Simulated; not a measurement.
Clean, relaxed (100) surface of TiC, space group Fm-3m (No. 225) (top face towards +c; atoms held fixed, by place in the list: 1, 2, 3, 4, 5, 6, 7, 8, 9, 10, 11, 12, 13, 14, 15, 16):

```yaml
crystal:
  lattice:
    - [6.12768, 0.00000, 0.00000]
    - [0.00000, 6.12768, 0.00000]
    - [0.00000, 0.00000, 23.49938]
  atoms:
    - { symbol: Ti, position: [0.25000, 0.25000, 0.36171] }
    - { symbol: Ti, position: [0.25000, 0.75000, 0.36171] }
    - { symbol: Ti, position: [0.75000, 0.25000, 0.36171] }
    - { symbol: Ti, position: [0.75000, 0.75000, 0.36171] }
    - { symbol: C, position: [0.50000, 0.50000, 0.36171] }
    - { symbol: C, position: [0.50000, 0.00000, 0.36171] }
    - { symbol: C, position: [0.00000, 0.50000, 0.36171] }
    - { symbol: C, position: [0.00000, 0.00000, 0.36171] }
    - { symbol: Ti, position: [0.50000, 0.50000, 0.45390] }
    - { symbol: Ti, position: [0.50000, 0.00000, 0.45390] }
    - { symbol: Ti, position: [0.00000, 0.50000, 0.45390] }
    - { symbol: Ti, position: [0.00000, 0.00000, 0.45390] }
    - { symbol: C, position: [0.75000, 0.75000, 0.45390] }
    - { symbol: C, position: [0.75000, 0.25000, 0.45390] }
    - { symbol: C, position: [0.25000, 0.75000, 0.45390] }
    - { symbol: C, position: [0.25000, 0.25000, 0.45390] }
    - { symbol: Ti, position: [0.75000, 0.75000, 0.54491] }
    - { symbol: Ti, position: [0.75000, 0.25000, 0.54491] }
    - { symbol: Ti, position: [0.25000, 0.75000, 0.54491] }
    - { symbol: Ti, position: [0.25000, 0.25000, 0.54491] }
    - { symbol: C, position: [0.00000, 0.00000, 0.54590] }
    - { symbol: C, position: [0.00000, 0.50000, 0.54590] }
    - { symbol: C, position: [0.50000, 0.00000, 0.54590] }
    - { symbol: C, position: [0.50000, 0.50000, 0.54590] }
    - { symbol: Ti, position: [0.00000, 0.00000, 0.63447] }
    - { symbol: Ti, position: [0.00000, 0.50000, 0.63447] }
    - { symbol: Ti, position: [0.50000, 0.00000, 0.63447] }
    - { symbol: Ti, position: [0.50000, 0.50000, 0.63447] }
    - { symbol: C, position: [0.25000, 0.25000, 0.63944] }
    - { symbol: C, position: [0.25000, 0.75000, 0.63944] }
    - { symbol: C, position: [0.75000, 0.25000, 0.63944] }
    - { symbol: C, position: [0.75000, 0.75000, 0.63944] }
```

Computed with DFT PBE, scalar-relativistic, plane waves, PAW. Cutoff 420 eV; k points 5×5×1 on the computed 32-atom cell (Γ-centred); Gaussian smearing, width 0.10 eV; no spin polarisation. The cell repeats along c with a dipole correction in the vacuum.

SiCl₃ is adsorbed on the top face, one adsorbate per 37.5 Å², and relaxed from 2 starting sites (fractions of a and b). E_ads counts from the clean slab and the free adsorbate (spin-polarised where it has unpaired electrons); negative means bound. Heights count from the highest slab atom after relaxation. Δφ is the top face's. Δp counts per cell along +c. Bonded neighbours lie within 1.25 times the sum of covalent radii (1.35 for H) and, on that scale, within 12 % of the closest. With the adsorbate the cell is lengthened along c to keep the vacuum.

```csv
start,ends at,E_ads (eV),height (Å),shortest contact,Δφ (eV),Δp (e·Å),whole?
"top (C) at (0.75, 0.75)","(0.72, 0.72), 2 bonded neighbours (C and Ti)",-2.37,1.79,Si–C 1.81 Å,+0.30,-0.057,yes
"hollow (Ti-Ti) at (0.75, 0.00)","(0.75, 0.79), 2 bonded neighbours (C and Ti)",-2.38,1.79,Si–C 1.80 Å,+0.26,-0.049,yes
```

Among the sites tried, the lowest end comes from the hollow (Ti-Ti) at (0.75, 0.00) start; the top (C) at (0.75, 0.75) start ended within 0.02 eV of it, though not always at the same place; other sites may lie lower.

Each end is the local minimum or symmetric point that its start leads to. The slab is only 6.5 Å thick, so the energies aren't converged with thickness.

Cost: 3 runs of about 3.8 core-hours in all, on Arm Neoverse V2 (shared hosts).